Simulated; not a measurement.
## AlAu under changes of volume

One of the cells (16.755 Å³/atom); the others are scaled copies at fixed shape and fractional positions:

```
CELL_PARAMETERS angstrom
3.22394 0.00000 0.00000
0.00000 3.22394 0.00000
0.00000 0.00000 3.22394
ATOMIC_POSITIONS crystal
Au 0.50000 0.50000 0.50000
Al 0.00000 0.00000 0.00000
```

The cell comes from a database or a generator and needn't be the stable form of this composition.

* Program: an electronic-structure code
* Functional: r2SCAN
* Potentials or basis: all-electron LAPW, scalar-relativistic
* Cutoff: 207 eV (chosen from the basis error)
* Basis error allowed: 0.001 eV/atom
* k mesh: 8 × 8 × 8
* Occupations: fermi-dirac, width 0.05 eV
* Spin: no spin polarisation

| volume (Å³/atom) | energy over the lowest point (meV/atom) | pressure (GPa) |
| --- | --- | --- |
| 15.749 | ? | ? |
| 16.084 | 0.00 | 0.0 |
| 16.419 | 2.69 | -2.6 |
| 16.755 | 10.45 | -4.8 |
| 17.090 | 22.68 | -6.8 |
| 17.425 | 38.66 | -8.4 |
| 17.760 | 57.68 | -9.8 |

Task: What does the run at 15.749 Å³/atom give?

Result: Energy over the lowest point 3.05 meV/atom; pressure 3.0 GPa.

Worked out: A Birch-Murnaghan fit of order 3 (a polynomial in V^(-2/3)) to the other rows has its minimum at 16.10 Å³/atom with B0 = V·E''(V) = 138 GPa and B' = 6.6. It gives 3.43 meV/atom at 15.749 Å³/atom, against the run's 3.05, and -dE/dV = 3.2 GPa, against 3.0.

Energies are extrapolated to zero smearing.

Cost: 7 timed runs behind this (r2SCAN single point; inputs of 2 atoms) took 57 to 66 s of wall time each (median 59 s), on one thread of Intel Xeon at 2.5 GHz (Skylake/Cascade Lake). Launch command: `dft run input.yaml --threads 1 --pin off --max-ram 3072MiB --backend cpu --events-out ev --progress --plain --runs-dir out`. The hosts were shared with other jobs. The program was a development build.
